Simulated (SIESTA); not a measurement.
Crystal: MnIr.

```
Ir Mn
1.0
     2.72590    0.00000    0.00000
     0.00000    2.72590    0.00000
     0.00000    0.00000    3.64300
Ir Mn
1 1
Cartesian
  0.0000 0.0000 0.0000
  1.3629 1.3629 1.8215
```

Base run:

| Quantity | Value |
| --- | --- |
| Program | SIESTA 5.4.2 |
| Functional | PBE |
| Potentials or basis | PseudoDojo 0.4 standard (PBE files) |
| Basis | DZP (energy shift 0.003 Ry; two zetas on semicore shells) |
| Grid cutoff | 800 Ry |
| Energy shift | 0.003 Ry |
| k mesh | 10 × 10 × 7 |
| Occupations | fermi-dirac, width 0.05 eV |
| Spin | collinear spin, ferromagnetic start |
| Starting moments | [0.6, 4.0] μB |

Its results: band gap on the k mesh none (metal or under the smearing width); pressure 2.9 GPa; net moment 2.80 μB per cell; site moments Ir -0.29; Mn +3.09 μB.

Task: The run is repeated on the same cell with these changes: functional from PBE to LDA; potentials or basis from PseudoDojo 0.4 standard (PBE files) to PseudoDojo 0.4 standard (LDA files). What comes out?

Result: Band gap on the k mesh none (metal or under the smearing width); pressure -27.1 GPa; net moment 1.40 μB per cell; site moments Ir -0.20; Mn +1.60 μB.

Caveats: short orbitals over semicore shells can move pressures by several GPa; the valence orbitals were made in a potential fitted to the semicore shell under them, which widens gaps by tenths of an eV or more; the basis of atomic orbitals isn't converged, which shifts pressures, moduli and gaps; spin-orbit coupling is left out, which moves the levels of the heavy elements (some runs).

Wall time of the runs with 2 atoms in the input: PBE single point, 1.7 min on one thread of AMD EPYC 9R45 (Zen 5); LDA band structure, 4.7 min on one thread of Intel Xeon 6975P-C (Granite Rapids). Launch command: `siesta MnIr.fdf > MnIr.out 2>&1`. Each time covers all that its run computed. The hosts were shared, so the times are rough.
